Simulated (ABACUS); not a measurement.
# LaN (P4/nmm) in ABACUS: reference runs

How does LaN come out in PBEsol? The cell is run as given and disturbed.

Program: ABACUS 3.10.1. These are calculated values, not measurements. Logs are shortened: lines on timing, memory, paths and dates and some standing lists are left out, and cuts for length are marked.

**1. The crystal as given**

It takes space group P4/nmm (No. 129, tetragonal). Conventional cell: a = 4.458 Å, b = 4.458 Å, c = 3.756 Å, α = 90.00°, β = 90.00°, γ = 90.00°. Around La (site symmetry 4mm) lie 4 N at 2.44 Å. N (site symmetry -4m2) has 4 La at 2.44 Å as nearest neighbours.

The cell comes from a database or a generator and needn't be the stable form of this composition.

**2. Single point, PBEsol**

File INPUT:

```
INPUT_PARAMETERS
suffix              LaN
calculation         scf
basis_type          pw
pseudo_dir          ./
symmetry            1
dft_functional      pbesol
ecutwfc             111
pseudo_rcut         7
nspin               1
nbands              20
ks_solver           dav
smearing_method     fd
smearing_sigma      0.00367493
scf_thr             1e-08
scf_nmax            100
mixing_type         broyden
mixing_beta         0.7
cal_force           1
cal_stress          1
out_chg             1
out_pot             2
out_elf             1
```

File STRU:

```
ATOMIC_SPECIES
La 138.9055 La.upf
N 14.0070 N.upf

LATTICE_CONSTANT
1.8897261246

LATTICE_VECTORS
4.4584850000 0.0000000000 0.0000000000
0.0000000000 4.4584850000 0.0000000000
0.0000000000 0.0000000000 3.7561090000

ATOMIC_POSITIONS
Direct

La
0.0
2
0.0000000000 0.5000000000 0.7385100000 1 1 1
0.5000000000 0.0000000000 0.2614900000 1 1 1

N
0.0
2
0.0000000000 0.0000000000 0.0000000000 1 1 1
0.5000000000 0.5000000000 0.0000000000 1 1 1
```

File KPT:

```
K_POINTS
0
Gamma
6 6 7 0 0 0
```

Potentials or basis: PseudoDojo NC SR 0.4.1 PBEsol standard, plane waves.

The run is started by

```
$ OMP_NUM_THREADS=1 mpirun -np 4 abacus > log
```

running log:

```text
ABACUS v3.10.1

               Atomic-orbital Based Ab-initio Computation at UStc

 ------------------------------------------------------------------------------------

 READING GENERAL INFORMATION
                           global_out_dir = OUT.LaN/
                           global_in_card = INPUT
                               pseudo_dir = ./
                              orbital_dir =
                                    DSIZE = 4
                                    GSIZE = 1

 READING UNITCELL INFORMATION
                                    ntype = 2
                  lattice constant (Bohr) = 1.88973
              lattice constant (Angstrom) = 1

 READING ATOM TYPE 1
                               atom label = La
                      L=0, number of zeta = 1
                      L=1, number of zeta = 1
                      L=2, number of zeta = 1
             number of atom for this type = 2

 READING ATOM TYPE 2
                               atom label = N
                      L=0, number of zeta = 1
                      L=1, number of zeta = 1
                      L=2, number of zeta = 1
             number of atom for this type = 2

                        TOTAL ATOM NUMBER = 4
DIRECT COORDINATES
    atom                   x                   y                   z     mag                  vx                  vy                  vz
taud_La1            0.0000000000        0.5000000000        0.7385100000  0.0000        0.0000000000        0.0000000000        0.0000000000
taud_La2            0.5000000000        0.0000000000        0.2614900000  0.0000        0.0000000000        0.0000000000        0.0000000000
taud_N1            0.0000000000        0.0000000000        0.0000000000  0.0000        0.0000000000        0.0000000000        0.0000000000
taud_N2            0.5000000000        0.5000000000        0.0000000000  0.0000        0.0000000000        0.0000000000        0.0000000000

                          Volume (Bohr^3) = 503.859
                             Volume (A^3) = 74.6642

 Lattice vectors: (Cartesian coordinate: in unit of a_0)
             +4.45848                  +0                  +0
                   +0            +4.45848                  +0
                   +0                  +0            +3.75611
 Reciprocal vectors: (Cartesian coordinate: in unit of 2 pi/a_0)
            +0.224291                  -0                  +0
                   -0           +0.224291                  -0
                   +0                  -0           +0.266233
 The esolver type has been set to : ksdft_pw

                PAO radial cut off (Bohr) = 7

 Read in pseudopotential file is La.upf
                     pseudopotential type = NC
          exchange-correlation functional = PBESOL
                 nonlocal core correction = 1
                        valence electrons = 11
                                     lmax = 3
                           number of zeta = 4
                     number of projectors = 8
                           L of projector = 0
                           L of projector = 0
                           L of projector = 1
                           L of projector = 1
                           L of projector = 2
                           L of projector = 2
                           L of projector = 3
                           L of projector = 3
                PAO radial cut off (Bohr) = 7

 Read in pseudopotential file is N.upf
                     pseudopotential type = NC
          exchange-correlation functional = PBESOL
                 nonlocal core correction = 1
                        valence electrons = 5
                                     lmax = 1
                           number of zeta = 2
                     number of projectors = 4
                           L of projector = 0
                           L of projector = 0
                           L of projector = 1
                           L of projector = 1
     initial pseudo atomic orbital number = 28

 SETUP THE ELECTRONS NUMBER
            electron number of element La = 11
      total electron number of element La = 22
             electron number of element N = 5
       total electron number of element N = 10
            AUTOSET number of electrons:  = 32
                           occupied bands = 16
                                   NBANDS = 20
                                   NLOCAL = 36

%%%%%%%%%%%%%%%%%%%%%%%%%%%%%%%%%%%%%%%%%%%%%%%%%%%%%%%%%%%%%%%%%%%%%%%%%%%%%%%%%%%%%%%%%%%%%%%%%%%%%%%%%%
 Warning: the number of valence electrons in pseudopotential > 3 for La: [Xe] 5d1 6s2
 Pseudopotentials with additional electrons can yield (more) accurate outcomes, but may be less efficient.
 If you're confident that your chosen pseudopotential is appropriate, you can safely ignore this warning.
[... 71 lines left out ...]
 SETUP K-POINTS
                                    nspin = 1
                   Input type of k points = Monkhorst-Pack(Gamma)
                                   nkstot = 252
                       right hand lattice = 1
(for reciprocal lattice: )
                             BRAVAIS TYPE = 5
                     BRAVAIS LATTICE NAME = 05. Tetrogonal P (simple)
                                    ibrav = 5
                       right hand lattice = 1
(for k-lattice: )
                             BRAVAIS TYPE = 5
                     BRAVAIS LATTICE NAME = 05. Tetrogonal P (simple)
                                    ibrav = 5
                       right hand lattice = 1
                        ROTATION MATRICES = 16
                               nkstot_ibz = 40
K-POINTS REDUCTION ACCORDING TO SYMMETRY
     IBZ    DIRECT_X    DIRECT_Y    DIRECT_Z  WEIGHT  ibz2bz
       1  0.00000000  0.00000000  0.00000000  0.0040       0
       2  0.16666667  0.00000000  0.00000000  0.0159       1
       3  0.33333333  0.00000000  0.00000000  0.0159       2
       4  0.50000000  0.00000000  0.00000000  0.0079       3
       5  0.16666667  0.16666667  0.00000000  0.0159       7
       6  0.33333333  0.16666667  0.00000000  0.0317       8
[... 22 lines left out ...]
      29  0.50000000  0.33333333  0.28571429  0.0317      87
      30  0.50000000  0.50000000  0.28571429  0.0079      93
[... 10 further k points ...]

                               nkstot now = 40
[... K-POINTS DIRECT COORDINATES: 40 rows ...]

           k-point number in this process = 40
       minimum distributed K point number = 40
[... stars of the k points ...]

[... K-POINTS CARTESIAN COORDINATES: 40 rows ...]

[... K-POINTS DIRECT COORDINATES: 40 rows ...]

 SETUP PLANE WAVES FOR WAVE FUNCTIONS
     energy cutoff for wavefunc (unit:Ry) = 111
              fft grid for wave functions = [ 60, 60, 48 ]
                    number of plane waves = 11905
                         number of sticks = 697

 PARALLEL PW FOR WAVE FUNCTIONS
     PROC   COLUMNS(POT)             PW
        1            174           2976
        2            174           2976
        3            175           2977
        4            174           2976
 --------------- sum -------------------
        4            697          11905

 SETUP NONLOCAL PSEUDOPOTENTIALS IN PLANE WAVE BASIS
 La non-local projectors:
 projector 1 L=0
 projector 2 L=0
 projector 3 L=1
 projector 4 L=1
 projector 5 L=2
 projector 6 L=2
 projector 7 L=3
 projector 8 L=3
 N non-local projectors:
 projector 1 L=0
 projector 2 L=0
 projector 3 L=1
 projector 4 L=1
      TOTAL NUMBER OF NONLOCAL PROJECTORS = 80

 Init Non-Local PseudoPotential table :
 Init Non-Local-Pseudopotential done.

                                     npwx = 2520

 Make real space PAO into reciprocal space.
       max mesh points in Pseudopotential = 701
     dq(describe PAO in reciprocal space) = 0.01
                                    max q = 1269

 number of pseudo atomic orbitals for La is 4
WARNING: norm of atomic wavefunction # 2 of atomic type La is 0.999998, renormalized
WARNING: norm of atomic wavefunction # 3 of atomic type La is 0.993414, renormalized
WARNING: norm of atomic wavefunction # 4 of atomic type La is 0.969023, renormalized

 number of pseudo atomic orbitals for N is 2
WARNING: norm of atomic wavefunction # 2 of atomic type N is 0.999902, renormalized

 -------------------------------------------
 SELF-CONSISTENT
 -------------------------------------------
                                 init_chg = atomic

 PW ALGORITHM --------------- ION=   1  ELEC=   1--------------------------------

 Density error is 1.93521056246
                          Error Threshold = 0.01
----------------------------------------------------------
     Energy           Rydberg                 eV
----------------------------------------------------------
 E_KohnSham     -181.1915433680      -2465.2374192191
 E_Harris       -176.7388923158      -2404.6559937038
 E_Fermi        0.7843009912         10.6709624268
----------------------------------------------------------
[... 99 lines left out ...]
 Density error is 1.27623560255e-09
                          Error Threshold = 4.66914149359e-11
----------------------------------------------------------
     Energy           Rydberg                 eV
----------------------------------------------------------
 E_KohnSham     -182.1720059171      -2478.5772965618
 E_KS(sigma->0) -182.1720059169      -2478.5772965601
 E_Harris       -182.1719323737      -2478.5762959533
 E_band         0.6242673304         8.4935927680
 E_one_elec     -2.5400436071        -34.5590662252
 E_Hartree      20.8709596509        283.9639739809
 E_xc           -45.5815376103       -620.1686351017
 E_Ewald        -154.9213843503      -2107.8135692124
 E_entropy(-TS) -0.0000000003        -0.0000000035
 E_descf        0.0000000000         0.0000000000
 E_exx          0.0000000000         0.0000000000
 E_Fermi        0.9289585507         12.6391294956
----------------------------------------------------------

 charge density convergence is achieved
 final etot is -2478.5772966 eV
 EFERMI = 12.639129496 eV
The vacuum level is 10.745785364 eV

 STATE ENERGY(eV) AND OCCUPATIONS    NSPIN == 1
 1/40 kpoint (Cartesian) = 0.0000 0.0000 0.0000 (2501 pws)
       1       -19.4768     0.00793651
       2       -19.0734     0.00793651
       3       -3.79210     0.00793651
       4       -3.79210     0.00793651
       5       -3.64162     0.00793651
       6       -2.58518     0.00793651
[... 122 lines left out ...]
      19        14.3706    5.80045e-17
      20        14.6483    2.24695e-19

[... levels at 34 further k points ...]

------------------------------------------------------------------------------------------
 TOTAL-FORCE (eV/Angstrom)
------------------------------------------------------------------------------------------
                       La1         0.0000000000         0.0000000000         0.1671091863
                       La2         0.0000000000         0.0000000000        -0.1671091863
                        N1         0.0000000000         0.0000000000         0.0000000000
                        N2         0.0000000000         0.0000000000         0.0000000000
------------------------------------------------------------------------------------------

----------------------------------------------------------------
 TOTAL-STRESS (KBAR)
----------------------------------------------------------------
       -47.7861725655         0.0000000000         0.0000000000
         0.0000000000       -47.7861725655        -0.0000000000
         0.0000000000         0.0000000000       -34.4755794259
----------------------------------------------------------------
 TOTAL-PRESSURE: -43.349308 KBAR

 --------------------------------------------
 !FINAL_ETOT_IS -2478.5772965618498347 eV
 --------------------------------------------
```

It took 44 s on 4 MPI ranks of Intel Xeon 6975P-C (Granite Rapids), shared host; peak memory 0.48 GiB.

What came out:

- Free energy: -2478.5773 eV
- Pressure: -4.3 GPa
- Largest force: 0.167 eV/Å
- Band gap on the k mesh: 1.64 eV, indirect (least direct gap 1.91 eV)

Forces on the atoms (eV/Å):
```
La   0.000  0.000  0.167
La   0.000  0.000 -0.167
N    0.000  0.000  0.000
N    0.000  0.000  0.000
```

Stress tensor (GPa, compression positive):
```
-4.78  0.00  0.00
 0.00 -4.78  0.00
 0.00  0.00 -3.45
```

Caveat: there are fewer bands than atomic start orbitals, so a level may be missed at k points of high symmetry; spin-orbit coupling is left out, which moves the levels of the heavy elements; an odd mesh through Γ misses points on the zone boundary, where band edges often lie.

(Part 1 of 2 ends here.)
